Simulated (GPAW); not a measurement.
The system is CaO.

```xyz
2
Lattice="0.0000 2.4036 2.4036 2.4036 0.0000 2.4036 2.4036 2.4036 0.0000" Properties=species:S:1:pos:R:3 pbc="T T T"
Ca    0.0000    0.0000    0.0000
O     2.4036    2.4036    2.4036
```

The cell is a database's computed one.

| Quantity | Value |
| --- | --- |
| Program | GPAW 26.7.0 |
| Task | relaxation of cell and atoms |
| Functional | PBEsol |
| Dispersion | D4 |
| Potentials or basis | PAW data sets generated in the run's folder for this functional |
| Cutoff | 800 eV |
| Basis | pw |
| k mesh | 10 × 10 × 10 |
| Occupations | fermi-dirac, width 0.05 eV |
| Spin | no spin polarisation |

At the start: pressure -3.3 GPa; volume 13.89 Å³/atom.

**Question.** Where does the relaxation end?

**Answer.** Over 3 steps the energy falls by 4.0 meV/atom and the volume is 13.47 Å³/atom (-3.0 %); space group Fm-3m (No. 225, to 0.05 Å).

The path:
| step | energy change (eV) | largest force (eV/Å) | pressure (GPa) | volume (Å³) |
| --- | --- | --- | --- | --- |
| 1 | 0.0000 | 0.0000 | -3.26 | 27.77 |
| 2 | -0.0030 | 0.0000 | -2.62 | 27.60 |
| 3 | -0.0079 | 0.0000 | 0.10 | 26.94 |

Final structure:
```yaml
crystal:
  lattice:
    - [0.00000, 2.37936, 2.37936]
    - [2.37936, 0.00000, 2.37936]
    - [2.37936, 2.37936, 0.00000]
  atoms:
    - { symbol: Ca, position: [0.00000, 0.00000, 0.00000] }
    - { symbol: O, position: [0.50000, 0.50000, 0.50000] }
```

Caveat: the real-space grid changes only in steps as the cell moves.

Time and hardware: the PBEsol+D4 cell relaxation behind this (2 atoms in its input) needed 1.7 min on one thread of Arm Neoverse V2. The host was shared with other jobs, which can slow a run.
